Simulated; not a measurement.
Set up this calculation, as the native input.

* Task: relaxation of cell and atoms
* Functional: PBEsol
* Potentials or basis: built-in PAW
* Cutoff: 420 eV (not typed: the program's choice for these potentials)
* k mesh: 10 × 10 × 10
* Occupations: fermi-dirac, width 0.05 eV
* Spin: no spin polarisation
* Target pressure (GPa): 0

Crystal: CaC2.

```
Ca C
1.0
    -1.93430    1.93430    3.20211
     1.93430   -1.93430    3.20211
     1.93430    1.93430   -3.20211
Ca C
1 2
Direct
  0.00000 0.00000 0.00000
  0.40211 0.40211 0.00000
  0.59789 0.59789 0.00000
```

The cell comes from a database or a generator and needn't be the stable form of this composition.

These files were run (other wordings do the same):

input.yaml

```yaml
crystal:
  lattice:
    - [-1.9342985994, 1.9342985994, 3.2021112425]
    - [1.9342985994, -1.9342985994, 3.2021112425]
    - [1.9342985994, 1.9342985994, -3.2021112425]
  atoms:
    - { symbol: Ca, position: [0.0, 0.0, 0.0] }
    - { symbol: C, position: [0.40210728, 0.40210728, 0.0] }
    - { symbol: C, position: [0.59789272, 0.59789272, 0.0] }
hamiltonian:
  xc: pbesol
  pseudopotentials: { kind: paw }
kpoints:
  mp_grid: { grid: [10, 10, 10] }
scf:
  occupations: { method: fermi_dirac, width: 0.05 }
output:
  forces: true
  stress: true
  eigenvalues: true
relax:
  f_tol: 0.01
  max_steps: 40
  cell: { stress_tol: 0.05 }
```

Potentials or basis: built-in PAW.

The run is started by

```bash
$ dft run input.yaml --threads 2 --pin off --max-ram 5632MiB --backend cpu --events-out ev --progress --plain --runs-dir out
```

It gave:

| Property | Result |
| --- | --- |
| Relaxed volume | 15.42 Å³/atom |
| Relaxed cell | a = 4.164 Å, b = 4.164 Å, c = 4.164 Å, α = 125.40°, β = 125.40°, γ = 80.88° |
| Space group after relaxing (to 0.05 Å) | I4/mmm (No. 139) |
| Energy gained by relaxing | 4.4 meV/atom |
| Ionic steps | 7 |
| Pressure after relaxing | 0.0 GPa |
| Band gap on the k mesh | 1.05 eV, indirect (least direct gap 2.17 eV) |

Caveat: the plane-wave basis is chosen anew once the cell has moved, so the energies of steps on either side of that aren't comparable; the PAW data sets come from PBE, with cores solved anew for the run's functional, which leaves a small shift of forces and pressure.

Wall time 4.8 s on 2 threads of AMD EPYC 9R45 96-Core Processor (Zen 5) (shared host), peak memory 0.41 GiB.
